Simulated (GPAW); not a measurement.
MnO:

```
Mn O
1.0
     0.00000    2.22391    2.22391
     2.22391    0.00000    2.22391
     2.22391    2.22391    0.00000
Mn O
1 1
Direct
  0.00000 0.00000 0.00000
  0.50000 0.50000 0.50000
```

The cell is a database's computed one.

```yaml
Program: GPAW 26.7.0
Task: relaxation of cell and atoms
Functional: PBEsol
Potentials_or_basis: PAW data sets generated in the run's folder for this functional
Cutoff: 800 eV
Basis: pw
k_mesh: 9 × 9 × 9
Occupations: fermi-dirac, width 0.05 eV
Spin: collinear spin, ferromagnetic start
Starting_moments: "[4.0, 0.0] μB"
```

At the start: pressure -6.3 GPa; volume 11.00 Å³/atom.

How do energy, volume and symmetry change on relaxing?

Over 4 steps the energy falls by 10.2 meV/atom and the volume is 10.47 Å³/atom (-4.8 %); space group Fm-3m (No. 225, to 0.05 Å); moment 4.60 μB per cell.

The path:
```tsv
step	energy change (eV)	largest force (eV/Å)	pressure (GPa)	volume (Å³)
1	0.0000	0.0000	-6.28	22.00
2	-0.0070	0.0000	-5.29	21.80
3	-0.0198	0.0000	0.86	20.80
4	-0.0204	0.0000	-0.06	20.93
```

Final structure:
```xyz
2
Lattice="0.0000 2.1874 2.1874 2.1874 0.0000 2.1874 2.1874 2.1874 0.0000" Properties=species:S:1:pos:R:3 pbc="T T T"
Mn    0.0000    0.0000    0.0000
O     2.1874    2.1874    2.1874
```

Caveat: each step starts from the last one's moments, so a moment once lost doesn't come back; the real-space grid changes only in steps as the cell moves; a cell with one magnetic atom can't hold antiferromagnetic order, which such compounds often take.

Cost: the PBEsol cell relaxation behind this (2 atoms in its input) took 2.6 min (wall time) on one thread of Arm Neoverse V1. The host was shared with other jobs.
